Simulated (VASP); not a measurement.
NdAs2Pd2: single point with PBE

Crystal: NdAs2Pd2.

```
Nd Pd As
1.0
    -2.13482    2.13482    5.23884
     2.13482   -2.13482    5.23884
     2.13482    2.13482   -5.23884
Nd Pd As
1 2 2
Direct
  0.00000 0.00000 0.00000
  0.75000 0.25000 0.50000
  0.25000 0.75000 0.50000
  0.38106 0.38106 0.00000
  0.61894 0.61894 0.00000
```

The cell comes from a database or a generator and needn't be the stable form of this composition.

```json
{"Program": "VASP 6.6.1", "Task": "single point", "Functional": "PBE", "Potentials or basis": "VASP PAW PBE potentials, release 64 (Nd_3, Pd_pv, As_d), 4f in core", "Cutoff": "600 eV", "k mesh": "9 × 9 × 9", "Occupations": "gaussian, width 0.05 eV", "Spin": "collinear spin, ferromagnetic start", "Starting moments": "[3.0, 0.0, 0.0, 0.0, 0.0] μB", "Further INCAR settings": "ALGO = Normal; EDIFF = 1.00e-06; NBANDS = 48"}
```

The pressure is 1.9 GPa and the largest force is 0.022 eV/Å. The band gap on the k mesh is none (metal or under the smearing width) and the net moment is 0.00 μB per cell. The valence electrons inside the program's atomic spheres are Nd 8.73; Pd 14.60; As 13.62.

Forces on the atoms (eV/Å):
```
Nd   0.000  0.000  0.000
Pd   0.000  0.000  0.000
Pd   0.000  0.000  0.000
As   0.000  0.000 -0.022
As   0.000  0.000  0.022
```

Stress tensor (GPa, compression positive):
```
1.73 0.00 0.00
0.00 1.73 0.00
0.00 0.00 2.18
```

Levels at points of the mesh, in eV from the Fermi level:
Spin up:
```csv
k point,band 34,band 35,band 36,band 37,band 38,band 39,band 40,band 41
"(0.00, 0.00, 0.00)",-2.00,-1.38,-1.02,0.13,0.13,1.51,1.98,2.64
```
Spin down:
| k point | band 33 | band 34 | band 35 | band 36 | band 37 | band 38 | band 39 | band 40 | band 41 | band 42 |
| --- | --- | --- | --- | --- | --- | --- | --- | --- | --- | --- |
| (0.00, 0.00, 0.00) | -2.00 | -2.00 | -1.38 | -1.02 | 0.13 | 0.13 | 1.51 | 1.98 | 2.64 | 4.04 |

It took 13 min on 1 thread of AMD EPYC 9R45 96-Core Processor (Zen 5) (shared host), peak memory 0.82 GiB.

Caveat: the magnetic or orbital state may not be the lowest; spin-orbit coupling is left out, which moves the levels of the heavy elements; the 4f electrons are frozen in the core as for a trivalent ion, so they carry no moment and show no levels. The state reached can hang on the start; a lower one may exist.
